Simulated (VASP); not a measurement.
**ZrO2: single point with PBE**

Crystal: ZrO2.

```xyz
6
Lattice="4.8677 0.0000 0.0000 0.0000 4.8677 0.0000 0.0000 0.0000 3.2588" Properties=species:S:1:pos:R:3 pbc="T T T"
Zr    2.4074    2.4841    1.6262
Zr   -0.0444   -0.0485   -0.0272
O     1.4929    3.3339   -0.0148
O     3.9729    3.8999    1.6266
O     0.9727    0.9510    1.6741
O     3.3903    1.4997   -0.0024
```

The cell comes from a database or a generator and needn't be the stable form of this composition.

The cell isn't the ideal one: atoms moved at random, drawn with an rms of 0.05 Å.

| Property | Result |
| --- | --- |
| Program | VASP 6.6.1 |
| Task | single point |
| Functional | PBE |
| Potentials or basis | VASP PAW PBE potentials, release 64 (Zr_sv, O) |
| Cutoff | 520 eV |
| k mesh | 6 × 6 × 8 |
| Occupations | fermi-dirac, width 0.05 eV |
| Spin | no spin polarisation |

* Pressure: 4.1 GPa
* Largest force: 1.699 eV/Å
* Band gap on the k mesh: 3.45 eV, indirect (least direct gap 3.59 eV)

Forces in eV/Å, atoms in the order of the input:
```
Zr   0.153 -1.519 -0.080
Zr   0.660  1.554  0.192
O   -0.387  0.809  0.218
O   -0.398 -0.199 -0.037
O   -0.223 -0.425 -0.318
O    0.194 -0.219  0.025
```

Stress tensor (GPa, compression positive):
```
 3.81  0.39 -0.34
 0.39  3.06  0.16
-0.34  0.16  5.56
```

Levels at points of the mesh, in eV from the valence-band top:
| k point | band 20 | band 21 | band 22 | band 23 | band 24 | band 25 | band 26 | band 27 | band 28 | band 29 |
| --- | --- | --- | --- | --- | --- | --- | --- | --- | --- | --- |
| (0.00, 0.00, 0.00) | -1.51 | -0.80 | -0.77 | -0.65 | 0.00 | 3.59 | 3.80 | 4.33 | 4.54 | 4.60 |
| (0.50, 0.00, 0.00) | -2.48 | -1.46 | -1.34 | -0.82 | -0.67 | 4.10 | 4.21 | 5.02 | 5.24 | 5.42 |
| (0.00, 0.50, 0.00) | -2.52 | -1.47 | -1.34 | -1.15 | -0.42 | 4.07 | 4.26 | 5.05 | 5.21 | 5.38 |
| (0.50, 0.50, 0.00) | -1.73 | -1.13 | -1.09 | -0.87 | -0.86 | 3.62 | 3.71 | 4.57 | 4.66 | 5.55 |
| (0.00, 0.00, 0.50) | -2.10 | -1.98 | -1.94 | -0.95 | -0.91 | 4.56 | 4.76 | 4.88 | 4.96 | 5.30 |
| (0.50, 0.00, 0.50) | -1.85 | -1.68 | -1.63 | -0.93 | -0.88 | 3.45 | 3.57 | 5.18 | 5.21 | 5.86 |
| (0.00, 0.50, 0.50) | -1.91 | -1.57 | -1.48 | -1.01 | -0.96 | 3.46 | 3.54 | 5.15 | 5.25 | 5.86 |
| (0.50, 0.50, 0.50) | -1.98 | -1.28 | -1.19 | -0.55 | -0.50 | 4.16 | 4.32 | 4.90 | 4.96 | 5.37 |

It took 3.6 min on 1 thread of AMD EPYC 9R14 (Zen 4) (shared host), peak memory 0.35 GiB.

A k mesh can miss the band edges.
